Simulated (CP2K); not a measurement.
# BP (F-43m) in CP2K: further runs

The runs below take BP through atomic charges, with PBE.

Everything below comes from runs of CP2K 2026.2. Logs are shortened: lines on timing, memory, paths and dates and some standing lists are left out, and cuts for length are marked.

## Step 1: The cell of the first run

Symmetry: F-43m, No. 216, cubic system. Conventional cell: a = 4.538 Å, b = 4.538 Å, c = 4.538 Å, α = 90.00°, β = 90.00°, γ = 90.00°. P (site symmetry -43m) is surrounded by 4 B at 1.97 Å. Around B (site symmetry -43m) lie 4 P at 1.97 Å.

## Step 2: Atomic charges, PBE (strain_c = 0)

Input file bp_charges.inp:

```
&GLOBAL
  PROJECT bp_charges
  RUN_TYPE ENERGY_FORCE
  PRINT_LEVEL LOW
&END GLOBAL
&FORCE_EVAL
  METHOD QS
  STRESS_TENSOR ANALYTICAL
  &DFT
    BASIS_SET_FILE_NAME BASIS_MOLOPT_UZH
    POTENTIAL_FILE_NAME POTENTIAL_UZH
    &MGRID
      CUTOFF 450
      REL_CUTOFF 60
      NGRIDS 4
    &END MGRID
    &QS
      METHOD GPW
      EPS_DEFAULT 1.0E-9
    &END QS
    &KPOINTS
      SCHEME MONKHORST-PACK 10 10 10
      GAMMA_CENTERED T
      SYMMETRY T
      SYMMETRY_BACKEND SPGLIB
    &END KPOINTS
    &SCF
      SCF_GUESS ATOMIC
      EPS_SCF 1.0E-6
      MAX_SCF 100
      ADDED_MOS 10
      CHOLESKY OFF
      EPS_EIGVAL 1.0E-7
      &DIAGONALIZATION ON
        ALGORITHM STANDARD
      &END DIAGONALIZATION
      &MIXING ON
        METHOD BROYDEN_MIXING
        ALPHA 0.4
        BETA 1.5
        NBUFFER 8
      &END MIXING
      &SMEAR ON
        METHOD FERMI_DIRAC
        ELECTRONIC_TEMPERATURE 580.23
      &END SMEAR
    &END SCF
    &XC
      &XC_FUNCTIONAL PBE
      &END XC_FUNCTIONAL
    &END XC
    &PRINT
      &KPOINTS ON
      &END KPOINTS
      &MULLIKEN ON
      &END MULLIKEN
      &MO ON
        ENERGIES T
        OCCUPATION_NUMBERS T
        &EACH
          QS_SCF 0
        &END EACH
        ADD_LAST NUMERIC
      &END MO
      &LOWDIN ON
      &END LOWDIN
      &HIRSHFELD ON
        SHAPE_FUNCTION DENSITY
      &END HIRSHFELD
      &VORONOI ON
        VORONOI_RADII COVALENT
      &END VORONOI
      &E_DENSITY_CUBE ON
        STRIDE 1
      &END E_DENSITY_CUBE
      &V_HARTREE_CUBE ON
        STRIDE 1
      &END V_HARTREE_CUBE
      &ELF_CUBE ON
        STRIDE 1
      &END ELF_CUBE
    &END PRINT
  &END DFT
  &SUBSYS
    &CELL
      A 3.2088505730 0.0000000000 0.0000000000
      B 1.6044252865 2.7789461132 0.0000000000
      C 1.6044252865 0.9263153711 2.6200155216
      PERIODIC XYZ
    &END CELL
    &COORD
      SCALED
      P   0.7500000000 0.7500000000 0.7500000000
      B   0.0000000000 0.0000000000 0.0000000000
    &END COORD
    &KIND P
      BASIS_SET TZVP-MOLOPT-PBE-GTH-q5
      POTENTIAL GTH-PBE-q5
    &END KIND
    &KIND B
      BASIS_SET TZVP-MOLOPT-PBE-GTH-q3
      POTENTIAL GTH-PBE-q3
    &END KIND
    &PRINT
      &ATOMIC_COORDINATES ON
      &END ATOMIC_COORDINATES
      &CELL ON
      &END CELL
      &SYMMETRY ON
      &END SYMMETRY
    &END PRINT
  &END SUBSYS
  &PRINT
    &FORCES ON
    &END FORCES
    &STRESS_TENSOR ON
    &END STRESS_TENSOR
  &END PRINT
&END FORCE_EVAL
```

Potentials or basis: POTENTIAL_UZH P GTH-PBE-q5, B GTH-PBE-q3; TZVP-MOLOPT-PBE-GTH basis.

The run is started by

```console
$ OMP_NUM_THREADS=1 cp2k.psmp -i bp_charges.inp -o bp_charges.out
```

bp_charges.out:

```text

 CP2K| version string:                                       CP2K version 2026.2
 CP2K| Input file name                                            bp_charges.inp

 GLOBAL| Force Environment number                                              1
 GLOBAL| Basis set file name                                    BASIS_MOLOPT_UZH
 GLOBAL| Potential file name                                       POTENTIAL_UZH
 GLOBAL| MM Potential file name                                     MM_POTENTIAL
 GLOBAL| Coordinate file name                                      __STD_INPUT__
 GLOBAL| Method name                                                        CP2K
 GLOBAL| Project name                                                 bp_charges
 GLOBAL| Run type                                                   ENERGY_FORCE
 GLOBAL| FFT library                                                       FFTW3
[... 6 lines left out ...]
 GLOBAL| Total number of message passing processes                             1
 GLOBAL| Number of threads for this process                                    1
 GLOBAL| CPU model name                                                  UNKNOWN

 CELL| Volume [angstrom^3]:                                            23.363262
 CELL| Vector a [angstrom]:       3.209     0.000     0.000   |a| =     3.208851
 CELL| Vector b [angstrom]:       1.604     2.779     0.000   |b| =     3.208851
 CELL| Vector c [angstrom]:       1.604     0.926     2.620   |c| =     3.208851
 CELL| Angle (b,c), alpha [degree]:                                    60.000000
 CELL| Angle (a,c), beta  [degree]:                                    60.000000
 CELL| Angle (a,b), gamma [degree]:                                    60.000000
 CELL| Numerically orthorhombic:                                              NO
 CELL| Periodicity                                                           XYZ

 CELL_REF| Volume [angstrom^3]:                                        23.363262
 CELL_REF| Vector a [angstrom     3.209     0.000     0.000   |a| =     3.208851
 CELL_REF| Vector b [angstrom     1.604     2.779     0.000   |b| =     3.208851
 CELL_REF| Vector c [angstrom     1.604     0.926     2.620   |c| =     3.208851
 CELL_REF| Angle (b,c), alpha [degree]:                                60.000000
 CELL_REF| Angle (a,c), beta  [degree]:                                60.000000
 CELL_REF| Angle (a,b), gamma [degree]:                                60.000000
 CELL_REF| Numerically orthorhombic:                                          NO
 CELL_REF| Periodicity                                                       XYZ
[... 9 lines left out ...]
 TOTAL NUMBERS AND MAXIMUM NUMBERS

  Total number of            - Atomic kinds:                                   2
                             - Atoms:                                          2
                             - Shell sets:                                     2
                             - Shells:                                        14
                             - Primitive Cartesian functions:                  9
                             - Cartesian basis functions:                     36
                             - Spherical basis functions:                     34

  Maximum angular momentum of- Orbital basis functions:                        2
                             - Local part of the GTH pseudopotential:          2
                             - Non-local part of the GTH pseudopotential:      2

 MODULE QUICKSTEP: ATOMIC COORDINATES IN ANGSTROM

   Atom Kind Element         X             Y             Z       Z(eff)     Mass
      1    1 P    15      4.813276      2.778946      1.965012   5.0000  30.9738
      2    2 B     5      0.000000      0.000000      0.000000   3.0000  10.8110

 Crystal Symmetry Information
       International Symbol:                                               F-43m
       Point Group Symbol:                                                  -43m
       Schoenflies Symbol:                                                  Td^2
       Number of Symmetry Operations:                                         24

 SCF PARAMETERS         Density guess:                                    ATOMIC
                        --------------------------------------------------------
                        max_scf:                                             100
                        max_scf_history:                                       0
                        max_diis:                                              4
[... 5 lines left out ...]
                        --------------------------------------------------------
                        level_shift [a.u.]:                             0.000000
                        added MOs                                        10    0
[... 79 lines left out ...]
  ------------------------------------------------------------------------------
     1 NoMix/Diag. 0.40E+00    2.5     0.88309703        -9.6730864492 -9.67E+00
     2 Broy./Diag. 0.40E+00    1.9     0.08888267        -9.2233740099  4.50E-01
     3 Broy./Diag. 0.40E+00    1.9     0.14580296        -9.3151260949 -9.18E-02
     4 Broy./Diag. 0.40E+00    1.9     0.02974978        -9.3900934957 -7.50E-02
     5 Broy./Diag. 0.40E+00    1.9     0.00867680        -9.4332760554 -4.32E-02
     6 Broy./Diag. 0.40E+00    1.9     0.00686970        -9.4537453880 -2.05E-02
     7 Broy./Diag. 0.40E+00    1.9     0.00020295        -9.4549530104 -1.21E-03
     8 Broy./Diag. 0.40E+00    1.9     0.00012650        -9.4550735081 -1.20E-04
     9 Broy./Diag. 0.40E+00    1.9     0.00001280        -9.4551226195 -4.91E-05
    10 Broy./Diag. 0.40E+00    1.9     0.00001353        -9.4551209299  1.69E-06
    11 Broy./Diag. 0.40E+00    1.9     0.00000594        -9.4551127728  8.16E-06
    12 Broy./Diag. 0.40E+00    1.9     0.00000154        -9.4551151554 -2.38E-06
    13 Broy./Diag. 0.40E+00    1.9     0.00000024        -9.4551164719 -1.32E-06

  *** SCF run converged in    13 steps ***

  Electronic density on regular grids:         -7.9999999996        0.0000000004
  Core density on regular grids:                7.9999999875       -0.0000000125
  Total charge density on r-space grids:       -0.0000000121
  Total charge density g-space grids:          -0.0000000121

  Overlap energy of the core charge distribution:               0.00000001025609
  Self energy of the core charge distribution:                -22.45043181603867
  Core Hamiltonian energy:                                      5.65181139977179
  Hartree energy:                                              10.16629517658212
  Exchange-correlation energy:                                 -2.82279124196557
  Electronic entropic energy:                                  -0.00000000055129
  Fermi energy:                                                 0.30550672186761

  Total energy:                                                -9.45511647194552
  Total energy (extrapolated to T->0):                         -9.45511647166988

 MO| EIGENVALUES AND OCCUPATION NUMBERS FOR K POINT 1
 MO|
 MO|  Index      Eigenvalue [a.u.]        Eigenvalue [eV]             Occupation
 MO|      1              -0.189446              -5.155097               2.000000
 MO|      2              -0.012963              -0.352744               2.000000
 MO|      3               0.221061               6.015370               2.000000
 MO|      4               0.221061               6.015376               2.000000
 MO|      5               0.423406              11.521451               0.000000
 MO|      6               0.460164              12.521709               0.000000
 MO|      7               0.460170              12.521866               0.000000
 MO|      8               0.706180              19.216137               0.000000
 MO|      9               0.794740              21.625966               0.000000
 MO|     10               0.794745              21.626115               0.000000
 MO|     11               0.867223              23.598345               0.000000
 MO|     12               1.038971              28.271835               0.000000
 MO|     13               1.052247              28.633086               0.000000
[... 263 lines left out ...]
 MO|      4               0.128615               3.499780               2.000000
 MO|      5               0.373078              10.151972               0.000000
 MO|      6               0.414261              11.272624               0.000000
 MO|      7               0.627341              17.070815               0.000000
 MO|      8               0.685424              18.651346               0.000000
 MO|      9               0.797061              21.689124               0.000000
 MO|     10               0.878091              23.894080               0.000000
 MO|     11               0.944959              25.713638               0.000000
 MO|     12               1.055308              28.716392               0.000000
 MO|     13               1.073400              29.208692               0.000000
 MO|     14               1.195434              32.529402               0.000000
 MO| Sum:                                                               8.000000
 MO| E(Fermi):            0.305507 a.u.          8.313261 eV
 MO| Band gap:            0.244464 a.u.          6.652192 eV

 [... the levels of further k-points ...]

 The electron density is written in Cube    file format to the file:

 bp_charges-ELECTRON_DENSITY-1_0.cube

 !-----------------------------------------------------------------------------!
                     Mulliken Population Analysis

 #  Atom  Element  Kind  Atomic population                           Net charge
       1     P        1          4.870190                              0.129810
       2     B        2          3.129810                             -0.129810
 # Total charge                              8.000000                  0.000000

 !-----------------------------------------------------------------------------!

 !-----------------------------------------------------------------------------!
                           Hirshfeld Charges

  #Atom  Element  Kind  Ref Charge     Population                    Net charge
      1       P      1       5.000          4.886                         0.114
      2       B      2       3.000          3.114                        -0.114

  Total Charge                                                           -0.000
 !-----------------------------------------------------------------------------!

 VORONOI| Collecting electron density from MPI ranks and sending to library...
 VORONOI| Voronoi integration finished.

 LOWDIN POPULATION ANALYSIS

 #  Atom  Element  Kind  Atomic population                           Net charge
       1     P        1          4.538556                              0.461444
       2     B        2          3.461444                             -0.461444
 # Total charge                              8.000000                  0.000000

               ----- ELF is computed on the real space grid -----

 ELF is written in Cube    file format to the file:

 bp_charges-ELF_S1-1_0.cube

 ENERGY| Total FORCE_EVAL ( QS ) energy [hartree]             -9.455116919278508

 FORCES| Atomic forces [hartree/bohr]
 FORCES|   Atom     x               y               z               |f|
 FORCES|      1  4.83782712E-10  1.75505528E-09  7.04709283E-09   7.27844641E-09
 FORCES|      2 -5.28458188E-10 -1.77541856E-09 -7.07297439E-09   7.31152144E-09
 FORCES| Sum    -4.46754760E-11 -2.03632788E-11 -2.58815540E-11
 FORCES| Total atomic force                                       5.55014965E-11

 STRESS| Analytical stress tensor [bar]
 STRESS|                        x                   y                   z
 STRESS|      x        2.86682722879E+03  -5.59105633362E-02   1.45827594066E-02
 STRESS|      y       -5.59105633362E-02   2.86594384049E+03  -2.69910454260E+00
 STRESS|      z        1.45827594066E-02  -2.69910454260E+00   2.86855193231E+03
 STRESS| 1/3 Trace                                             2.86710766720E+03
 STRESS| Determinant                                           2.35684774962E+10

 STRESS| Eigenvectors and eigenvalues of the analytical stress tensor [bar]
 STRESS|                        1                   2                   3
 STRESS| Eigenvalues   2.86424966177E+03   2.86682731983E+03   2.87024602000E+03
 STRESS|      x           0.015366782931      0.999806204072      0.012305132357
 STRESS|      y           0.847019171045     -0.006476755478     -0.531522883346
 STRESS|      z           0.531340179042     -0.018590479779      0.846954549074
```

Run time: 32 s. Hardware: 1 thread of Arm Neoverse V2, shared host; peak memory 0.23 GiB.

What came out:

```
Free energy            : -257.2868 eV
Pressure               : 0.3 GPa
Band gap on the k mesh : 1.37 eV, indirect (least direct gap 3.44 eV)
Mulliken charges       : P +0.13; B -0.13 e
Hirshfeld charges      : P +0.11; B -0.11 e
Voronoi charges        : P +0.29; B -0.29 e
```

Caveat: Mulliken charges move with the basis; the basis of atomic orbitals isn't converged, which shifts pressures, moduli and gaps.

[end of part 1 of 2]
